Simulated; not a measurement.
# Na2S (P6_3/mmc): exact exchange against the cheap answer (a further series)

How far do hybrid functionals move Na2S (P6_3/mmc) from its cheap description, and at what price?

Computed with an electronic-structure code (DFT at several levels, plane waves, PAW, unless a step's input says otherwise).

1 further run of the same task is left out (it didn't finish). Runs told in other sessions of the task aren't counted.

## Step 1: Starting point

Symmetry: P6_3/mmc, No. 194, hexagonal system. Conventional cell: a = 4.439 Å, b = 4.439 Å, c = 5.784 Å, α = 90.00°, β = 90.00°, γ = 120.00°. Around Na (site symmetry -3m) lie 8 Na at 2.89 to 2.94 Å and 6 S at 2.94 Å. Na (site symmetry -6m2) has 5 S at 2.56 to 2.89 Å and 6 Na at 2.94 Å in its first shell of neighbours. S (site symmetry -6m2) is surrounded by 11 Na at 2.56 to 2.94 Å.

Structure file:

```xyz
6
Lattice="4.4387 0.0000 0.0000 -2.2193 3.8440 0.0000 0.0000 0.0000 5.7842" Properties=species:S:1:pos:R:3 pbc="T T T"
Na    0.0000    0.0000    0.0000
Na    0.0000    0.0000    2.8921
Na    0.0000    2.5627    4.3381
Na    2.2193    1.2813    1.4460
S     0.0000    2.5627    1.4460
S     2.2193    1.2813    4.3381
```

At PBE, an earlier run found 10.52 GPa for this cell of 16.449 Å³/atom (6×6×4 mesh), mesh gap 2.46 eV. The cell is compressed at this level.

The cell stays fixed from here on.

Levels to run, all on a 4×4×2 mesh: HSE06; r²SCAN50. Hardware: 4 threads of Arm Neoverse V1, shared host.

An earlier series ran PBE on this mesh: volume 16.449 Å³/atom, pressure 10.51 GPa, mesh gap 2.46 eV.

## Step 2: HSE06

input.yaml

```yaml
crystal:
  lattice:
    - [4.4386880047, 0.0, 0.0]
    - [-2.2193440023, 3.8440165716, 0.0]
    - [0.0, 0.0, 5.7841544225]
  atoms:
    - { symbol: Na, position: [0.0, 0.0, 0.0] }
    - { symbol: Na, position: [0.0, 0.0, 0.5] }
    - { symbol: Na, position: [0.3333333333, 0.6666666667, 0.75] }
    - { symbol: Na, position: [0.6666666667, 0.3333333333, 0.25] }
    - { symbol: S, position: [0.3333333333, 0.6666666667, 0.25] }
    - { symbol: S, position: [0.6666666667, 0.3333333333, 0.75] }
basis:
  ecutwfc: 420
  ecutrho_ratio: 4
kpoints:
  mp_grid: { grid: [4, 4, 2] }
hamiltonian:
  xc: hse06
scf:
  occupations: { method: gaussian, width: 0.05 }
  n_extra_bands: 15
output:
  forces: true
  stress: true
  eigenvalues: true
  populations: true
  dos: { projected: true, de: 0.02 }
```

Command:

```sh
> dft run input.yaml --threads 4 --pin off --max-ram 8192MiB --backend cpu --events-out ev --progress --plain --runs-dir out
```

The runs that follow: r²SCAN50.

Q: Predict the outcome of this session. Wanted: for each run, exact exchange; change of gap; pressure.

**Answer**, as computed:

| level | exact exchange | gap on the mesh (eV) | change of gap (eV) | pressure (GPa) | wall time | CPU time |
| --- | --- | --- | --- | --- | --- | --- |
| PBE (earlier series) | 0.00 | 2.46 | 0 | 10.5 | 0.87 s | 2.9 s |
| HSE06 | 0.25 | 3.51 | +1.06 | 9.4 | 9.5 s | 32 s |
| r²SCAN50 | 0.50 | 6.16 | +3.70 | 8.2 | 18 s | 63 s |

Changes count from PBE. Times are on 4 threads of Arm Neoverse V1, shared host; the hybrid runs also made densities of states.

Against 2.46 eV at PBE, the runs with exact exchange give 3.51 (HSE06) to 6.16 eV (r²SCAN50). The pressure spans 8.2 to 10.5 GPa, negative where a level wants a smaller cell on this coarse mesh, whose own error is in all of them. The median run with exact exchange took 16 times the CPU time of the cheap one. The cutoffs differ: 500 eV for r²SCAN50, 420 eV otherwise. Gaps are over this coarse mesh alone, and total energies of different levels can't be compared. The program warned that the SCF threshold is loose for the stress of this hybrid run.
